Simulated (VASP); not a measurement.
TiPbO3:

```xyz
5
Lattice="3.9690 0.0000 0.0000 0.0000 3.9690 0.0000 0.0000 0.0000 3.9690" Properties=species:S:1:pos:R:3 pbc="T T T"
Pb    0.0000    0.0000    0.0000
Ti    1.9845    1.9845    1.9845
O     0.0000    1.9845    1.9845
O     1.9845    1.9845    0.0000
O     1.9845    0.0000    1.9845
```

Measurements of this composition are mostly on another form, of space group No. 99.

Base run:

- Program: VASP 6.6.1
- Functional: TPSS
- Potentials or basis: VASP PAW PBE potentials, release 64 (Pb_d, Ti_sv, O)
- Cutoff: 520 eV
- k mesh: 7 × 7 × 7
- Occupations: fermi-dirac, width 0.05 eV
- Spin: no spin polarisation

Its results: band gap on the k mesh 1.86 eV, indirect (least direct gap 1.87 eV); pressure -2.5 GPa.

Q: The run is repeated on the same cell with these changes: functional from TPSS to MS2; further incar settings from ALGO = Normal; EDIFF = 1e-06 to ALGO = Normal; EDIFF = 1e-07; NBANDS = 30. What comes out?

A: Band gap on the k mesh 2.10 eV, indirect (least direct gap 2.11 eV); pressure -4.6 GPa.

Caveats: the PAW data sets were made with another functional, which shifts forces and pressure a little; spin-orbit coupling is left out, which as a rule narrows the gap of such compounds by several tenths of an eV; the mesh misses the band edges, which the band path finds closer together.

Wall time of the runs with 5 atoms in the input: MS2 band structure, 4.5 min; TPSS band structure, 5.3 min. They ran on one MPI rank of Intel Xeon Platinum 8488C (Sapphire Rapids). Launch command: `mpirun -np 1 vasp_std > vasp.out`. The times give a sense of scale, and aren't a controlled comparison. The hosts were shared with other jobs, which can slow a run.
